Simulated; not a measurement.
A plane-wave DFT run (scalar-relativistic PAW potentials unless the input names others): input and command.

```yaml
crystal:
  lattice:
    - [3.63966418, 0.0, 0.0]
    - [-1.81983209, 3.1520416411, 0.0]
    - [0.0, 0.0, 6.5400074676]
  atoms:
    - { symbol: Hf, position: [0.0, 0.0, 0.0] }
    - { symbol: S, position: [0.6666666667, 0.3333333333, 0.76395205] }
    - { symbol: S, position: [0.3333333333, 0.6666666667, 0.23604795] }
basis:
  ecutwfc: 420
kpoints:
  mp_grid: { grid: [12, 12, 6] }
hamiltonian:
  xc: pbe
  dispersion: d3bj
scf:
  occupations: { method: gaussian, width: 0.05 }
  mixing: { algorithm: anderson, beta: 0.005, ndim: 1 }
  max_iter: 50
output:
  forces: true
  eigenvalues: true
  stress: true
```

```bash
dft run input.yaml --threads 1 --pin off --max-ram 2560MiB --backend cpu --events-out ev --progress --plain --runs-dir out
```

Abridged log:
```
Basis set: ecut = 420 eV, 1449 PW (Γ), exchange–correlation on 50×50×90 points (8 copies of the dense FFT grid, shifted against one another)
Bands: 23, of which v1, the nominal top of the filled ones, is band 19 counted from 1 (18 counted from 0)
Symmetry: 12 space group operations
k-points: 100 of 864
SCF iter   1: F=—  HF=-17530.983537 eV  |F-HF|=—  |Δ(HF+E_count)|=         —  Δρ=1.30e-3  dr2=1.45e-3  ethr=1.77e-3  ⟨swp⟩=5.8  Hψ=9678  notcnv=0
SCF iter   2: F=—  HF=-17530.983368 eV  |F-HF|=—  |Δ(HF+E_count)|=   1.69e-4  Δρ=1.31e-3  dr2=1.19e-3  ethr=3.82e-6  ⟨swp⟩=2.2  Hψ=4753  notcnv=0
SCF iter   3: F=—  HF=-17530.983369 eV  |F-HF|=—  |Δ(HF+E_count)|=   1.34e-6  Δρ=1.31e-3  dr2=1.18e-3  ethr=3.12e-6  ⟨swp⟩=1.0  Hψ=2300  notcnv=0
SCF iter   4: F=—  HF=-17530.983365 eV  |F-HF|=—  |Δ(HF+E_count)|=   4.55e-6  Δρ=1.30e-3  dr2=1.16e-3  ethr=3.09e-6  ⟨swp⟩=1.0  Hψ=2300  notcnv=0
SCF iter   5: F=—  HF=-17530.983359 eV  |F-HF|=—  |Δ(HF+E_count)|=   5.24e-6  Δρ=1.30e-3  dr2=1.15e-3  ethr=3.06e-6  ⟨swp⟩=1.0  Hψ=2300  notcnv=0
SCF iter   6: F=—  HF=-17530.983354 eV  |F-HF|=—  |Δ(HF+E_count)|=   5.84e-6  Δρ=1.29e-3  dr2=1.14e-3  ethr=3.03e-6  ⟨swp⟩=1.0  Hψ=2300  notcnv=0
SCF iter   7: F=—  HF=-17530.983349 eV  |F-HF|=—  |Δ(HF+E_count)|=   5.07e-6  Δρ=1.29e-3  dr2=1.13e-3  ethr=3.00e-6  ⟨swp⟩=1.0  Hψ=2300  notcnv=0
SCF iter   8: F=—  HF=-17530.983343 eV  |F-HF|=—  |Δ(HF+E_count)|=   5.60e-6  Δρ=1.28e-3  dr2=1.12e-3  ethr=2.97e-6  ⟨swp⟩=1.0  Hψ=2300  notcnv=0
   ...
SCF iter  30: F=—  HF=-17530.983272 eV  |F-HF|=—  |Δ(HF+E_count)|=   2.14e-6  Δρ=1.16e-3  dr2=9.08e-4  ethr=2.41e-6  ⟨swp⟩=1.0  Hψ=2300  notcnv=0
SCF iter  31: F=—  HF=-17530.983243 eV  |F-HF|=—  |Δ(HF+E_count)|=   2.90e-5  Δρ=1.16e-3  dr2=9.00e-4  ethr=2.39e-6  ⟨swp⟩=1.0  Hψ=5000  notcnv=0
Mixer restart at iter 31: flushing history
iteration 31: the SCF's residuals had fallen too slowly under its mixing. It goes on by minimising its free energy, and can end on another state than longer mixing would; under `scf.algorithm: density_mixing` no SCF does so, but by `scf.convergence.dm_fallback`
SCF iter  32: F=—  HF=-17530.983677 eV  |F-HF|=—  |Δ(HF+E_count)|=   4.34e-4  Δρ=3.36e-4  dr2=2.99e-4  ethr=2.37e-6  ⟨swp⟩=3.0  Hψ=18090  notcnv=0
SCF iter  33: F=—  HF=-17530.983589 eV  |F-HF|=—  |Δ(HF+E_count)|=   8.87e-5  Δρ=1.48e-4  dr2=2.53e-5  ethr=7.86e-7  ⟨swp⟩=3.0  Hψ=12372  notcnv=0
SCF iter  34: F=—  HF=-17530.983582 eV  |F-HF|=—  |Δ(HF+E_count)|=   6.80e-6  Δρ=3.49e-5  dr2=3.24e-6  ethr=6.65e-8  ⟨swp⟩=2.0  Hψ=7434  notcnv=0
SCF iter  35: F=—  HF=-17530.983581 eV  |F-HF|=—  |Δ(HF+E_count)|=   8.48e-7  Δρ=1.10e-5  dr2=1.41e-7  ethr=8.54e-9  ⟨swp⟩=1.0  Hψ=5581  notcnv=0
SCF iter  36: F=-17530.983581 eV  HF=-17530.983581 eV  |F-HF|=1.57e-8  |Δ(HF+E_count)|=   4.74e-8  Δρ=2.55e-6  dr2=1.60e-8  ethr=2.63e-10  ⟨swp⟩=3.0  Hψ=8580  notcnv=0
SCF iter  37: F=-17530.983581 eV  HF=-17530.983581 eV  |F-HF|=1.57e-8  |Δ(HF+E_count)|=  3.64e-12  Δρ=2.55e-6  dr2=1.60e-8  ethr=4.21e-11  ⟨swp⟩=2.8  Hψ=8767  notcnv=0
SCF 1 converged in 37 iterations: F = -17530.983581 eV  dr2 = 1.60e-8
SCF converged after 37 iterations
Free energy (F): -17530.983581 eV
Harris-Foulkes:  -17530.983581 eV  (|F-HF|=1.57e-8)
Internal energy: -17530.983581 eV  (E = F + TS)
E sigma→0 (E₀):  -17530.983581 eV
Fermi energy:    7.893413 eV
  E_disp       = -0.870838  (pairwise vdW)
--- Forces (eV/Å), atoms counted from 1 ---
  atom   1  Hf     0.00000000     0.00000000     0.00000000
  atom   2  S      0.00000000     0.00000000     1.04250529
  atom   3  S      0.00000000     0.00000000    -1.04250529
--- Stress (GPa, compression-positive) ---
       -4.819071       0.000000       0.000000
        0.000000      -4.819071       0.000000
        0.000000       0.000000      -8.581235
  P = ⅓ Tr σ = -6.0731 GPa (-60.731 kbar)
```

One setting here is unusual or wrong in general: mixing far too weak (scf.mixing: not typed → {"algorithm": "anderson", "beta": 0.005, "ndim": 1}). For this cell it did little harm to the result: the run converged in 37 SCF iterations (reference: 7) with an energy at zero smearing within 0.01 meV/atom of the reference's, pressure -6.07 GPa, largest force 1.043 eV/Å, gap on the mesh 0.92 eV. A reference run from the same start on usual settings converged with pressure -6.07 GPa, largest force 1.043 eV/Å, gap on the mesh 0.92 eV.

Time: 44 s on 1 thread of AMD EPYC 7R43 64-Core Processor (Zen 3), on a shared host, peak memory 0.68 GiB.